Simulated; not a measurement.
**Sensitivity of the gradients in Hg3Te2Br2 to the input**

Cell: a computed structure from the Materials Project (it need not be an observed phase).

Space group I2_13 (No. 199); a = 9.7544 Å.

```
site  Wyckoff  site symmetry       x       y       z
  Hg      12b            2..  0.0000  0.7500  0.1929
  Te       8a            .3.  0.2253  0.7253  0.7747
  Br       8a            .3.  0.9878  0.4878  0.0122
```

One atom of each set is listed; the run and its k-mesh use a cell of 14 atoms with edges of 8.45, 8.45, 8.45 Å.

Reference run. Computed with an electronic-structure code: DFT, PBE, plane waves and PAW (field gradients read without the response of the frozen cores, which leaves them typically 4 to 6 % off), scalar-relativistic, 420 eV cutoff, Γ-centred 4×4×4 k-points, Fermi–Dirac smearing 0.02 eV.

Problem. The input is changed as follows: `total_charge`: not typed → -1; `crystal.symmetry`: not typed → {detect: false}. What happens to V_zz (10²¹ V/m²) and η?

Solution. 

| site | V_zz reference | η reference | V_zz changed | η changed |
| --- | --- | --- | --- | --- |
| Hg | -43.7 | 0.18 | -44.1 | 0.15 |
| Te | -12.49 | 0.00 | -10.28 | 0.00 |
| Br | -9.90 | 0.00 | -9.52 | 0.00 |

The largest change of V_zz is on Te, from -12.49 to -10.28. In per cent, |V_zz| changes by +1 on Hg, -18 on Te, -4 on Br (all sites that start above 2). The changed cell holds a charge of -1 on a uniform background, so it isn't the neutral crystal. It has an odd number of electrons and no spin polarisation, so the extra carrier is shared by both spins and spread out, where a real one carries spin and can localise. At these positions the changed run has forces up to 0.6 eV/Å, so its atoms aren't at their own equilibrium. The gap no longer holds the Fermi energy in the changed run, so its gradients also hang on the k-mesh and the smearing. SCF iterations: 7 and 9.

On the reference run: Spin–orbit coupling is left out, which by the program's warning shifts gradients at and beside heavy atoms such as Hg by some per cent, and by up to a factor of two.

Time and hardware: of two timed runs behind this (inputs of 14 atoms), the shorter took 31 s of wall time and the longer 2.8 min, on one thread of Intel Xeon 6975P-C (Granite Rapids). Launch command: `dft run input.yaml --threads 1 --pin off --max-ram 3072MiB --backend cpu --events-out ev --progress --plain --runs-dir out`. The hosts were shared, so the times are rough. The program was a development build.
